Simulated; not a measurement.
Runs of the program on NiS. It takes space group P6_3/mmc (No. 194, hexagonal). The conventional cell has a = 3.425 Å, b = 3.425 Å, c = 5.340 Å, α = 90.00°, β = 90.00°, γ = 120.00°. Ni (site symmetry -3m) is surrounded by 6 S at 2.39 Å and 2 Ni at 2.67 Å. S (site symmetry -6m2) has 6 Ni at 2.39 Å as nearest neighbours.

```csv
spin,fixed moment (μB),k mesh,gap on the mesh (eV),pressure (GPa),moment (μB)
"collinear, ferromagnetic start",4.0,8 × 8 × 4,-,8.4,4.00
off,-,9 × 9 × 5,none,-1.7,-
"collinear, ferromagnetic start",-,9 × 9 × 5,none,-1.7,0.00
"collinear, ferromagnetic start",2.5,8 × 8 × 4,-,(a),2.50
"collinear, ferrimagnetic start",-,9 × 9 × 5,none,-1.7,0.00
"collinear, ferromagnetic start",3.0,8 × 8 × 4,-,4.0,3.00
"collinear, ferromagnetic start",1.5,8 × 8 × 4,-,-0.4,1.50
"collinear, random start",-,9 × 9 × 5,none,-1.7,0.00
```

Alike in all rows: task single point; level PBE; potentials or basis built-in PAW; cell as given; cutoff (eV) 420; smearing fermi-dirac 0.05 eV.

Question: Estimate the missing entries.

Answer: (a) 2.2.

Caveats: the total moment is fixed, so each spin has its own Fermi level (some runs); the thresholds are loose for stress (some runs); the starting moments weren't kept (some runs).

A gap of «none» marks a metal or a gap under the smearing width.

Time and hardware: 8 timed runs behind this (PBE single point; inputs of 4 atoms) took 2.3 to 77 s of wall time each (median 7.6 s), on 2 threads of Intel Xeon Platinum 8375C (Ice Lake). Launch command: `dft run input.yaml --threads 2 --pin off --max-ram 5632MiB --backend cpu --events-out ev --progress --plain --runs-dir out`. The hosts were shared, so the times are rough. The program was a development build.
